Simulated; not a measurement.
**SnS: random displacements**

All numbers below come from DFT PBEsol, scalar-relativistic, plane waves, PAW. The runs took a 420 eV cutoff, a Γ-centred 4×8×6 mesh and Gaussian smearing (0.05 eV). No spin polarisation. Energies are free energies at this smearing, counted from the undisturbed cell; pressure is positive in compression.

The undisturbed cell (as given, not relaxed at this level):

```
Sn S
1.0
    11.32000    0.00000    0.00000
     0.00000    4.05000    0.00000
     0.00000    0.00000    4.24200
Sn S
4 4
Cartesian
  1.3810 1.0125 0.4161
  4.2790 3.0375 2.5371
  7.0410 1.0125 1.7049
  9.9390 3.0375 3.8259
  9.6299 1.0125 2.0319
  7.3501 3.0375 4.1529
  3.9699 1.0125 0.0891
  1.6901 3.0375 2.2101
```

The atoms are displaced (Å, in the unstrained cell):

```
atom ux uy uz
 Sn1   0.027   0.078  -0.018
 Sn2  -0.010  -0.009  -0.102
 Sn3   0.027  -0.012  -0.092
 Sn4  -0.106   0.052   0.071
  S5   0.027  -0.042  -0.032
  S6   0.012  -0.035   0.116
  S7   0.051  -0.025   0.107
  S8  -0.027  -0.008  -0.050
```

The cell is not strained.

What are the energy change, the stress and the forces?

ΔE = 23.3 meV/atom; stress (xx, yy, zz, yz, xz, xy; compression positive) (0.03, -0.81, -1.22, 0.00, -0.36, 0.13) GPa; gap on the mesh 0.80 eV.
| atom | Fx (eV/Å) | Fy | Fz |
| --- | --- | --- | --- |
| Sn1 | -0.03 | -0.14 | -0.06 |
| Sn2 | -0.11 | 0.02 | 0.23 |
| Sn3 | -0.16 | -0.07 | 0.67 |
| Sn4 | 0.89 | -0.05 | -0.24 |
| S5 | -0.10 | 0.06 | 0.27 |
| S6 | -0.60 | 0.07 | -0.70 |
| S7 | -0.02 | 0.02 | -0.40 |
| S8 | 0.13 | 0.09 | 0.23 |

Of two timed runs behind this (PBEsol single point; inputs of 8 atoms), the shorter needed 38 s of wall time and the longer 99 s, on 2 threads (processor not recorded). Launch command: `dft run input.yaml --threads 2 --pin off --max-ram 2560MiB --backend cpu --events-out ev --progress --plain --runs-dir out`. The program was a development build.
